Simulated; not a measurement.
## A series in volume scale on Cu

Results calculated with an electronic-structure code, not measured. Free energy against uniform scaling of the volume at fixed shape and fractions; periodic cell, basis, potentials, k mesh and filling as listed.

The cell before it is scaled or strained (space group P6_3/mmc, No. 194):
```
Cu
1.0
      2.5341     0.0000     0.0000
     -1.2670     2.1946     0.0000
      0.0000     0.0000     4.1126
Cu
2
Direct
  0.33333 0.66667 0.25000
  0.66667 0.33333 0.75000
```

Settings of every row: functional PBE; dispersion none; potentials PAW; wave cutoff 470 eV; density cutoff 1880 eV; k mesh 10x10x6; k shift 0x0x0; occupations cold; smearing width 0.05 eV; spin none.

Limits: coarse k mesh, up to 40 meV an atom off; the cell comes from a prototype or a list of computed structures and needn't be the stable phase.

| row | volume scale | V (Å³/atom) | energy above lowest point (meV/atom) |
| --- | --- | --- | --- |
| 1 | 0.9 | 10.292 | 140.9 |
| 2 | 0.925 | 10.578 | 92 |
| 3 | 0.95 | 10.864 | 55.3 |
| 4 | 0.975 | 11.15 | 29.1 |
| 5 | 1 | 11.436 | ? |
| 6 | 1.025 | 11.722 | 2.6 |
| 7 | 1.05 | 12.008 | 0 |
| 8 | 1.075 | 12.293 | 3.3 |
| 9 | 1.1 | 12.579 | 11.5 |

Question: what energy above lowest point should row 5 give?

Worked fit of energy above lowest point. Take u = (V_r/V)^(2/3) − 1 with V_r = 11.436 Å³ an atom, which is twice the finite (Eulerian) strain; such expansions in the strain, on which the Birch-Murnaghan equation of state is built, carry the rest volume and the bulk modulus. The shown rows have u = 0.07279, 0.05337, 0.0348, 0.01703, -0.01633, -0.03201, -0.04703, -0.06153. Least squares give energy above lowest point = 11.94 + 782.6 × u + 13057 × u² + 7291 × u³ meV/atom; a parabola predicts inner rows, each left out in turn, worse (root mean square 0.56 against 0.035 meV/atom). All shown rows lie on it to the printed digit. Its lowest point lies at u = -0.0308, or V = 11.98 Å³ an atom, and the curvature there gives the bulk modulus at fixed shape and fractions, B = (4/9)(1 + u)² E″(u)/V = 138 GPa. Letting shape and atoms relax would as a rule lower it, by much in layered, chain or molecular crystals. The withheld row has u = 0, so the fit gives 11.94 + 782.6 × (0) + 13057 × (0)² + 7291 × (0)³ = 11.9 meV/atom.

The calculation gave 11.9 meV/atom. The fit meets it to the printed digit.

Timing: 9 timed runs behind this (inputs of 2 atoms) took 0.94 to 1.2 s of wall time each (median 1.1 s), on one thread of Arm Neoverse V2. The hosts were shared, so the times are rough. The program was a development build.
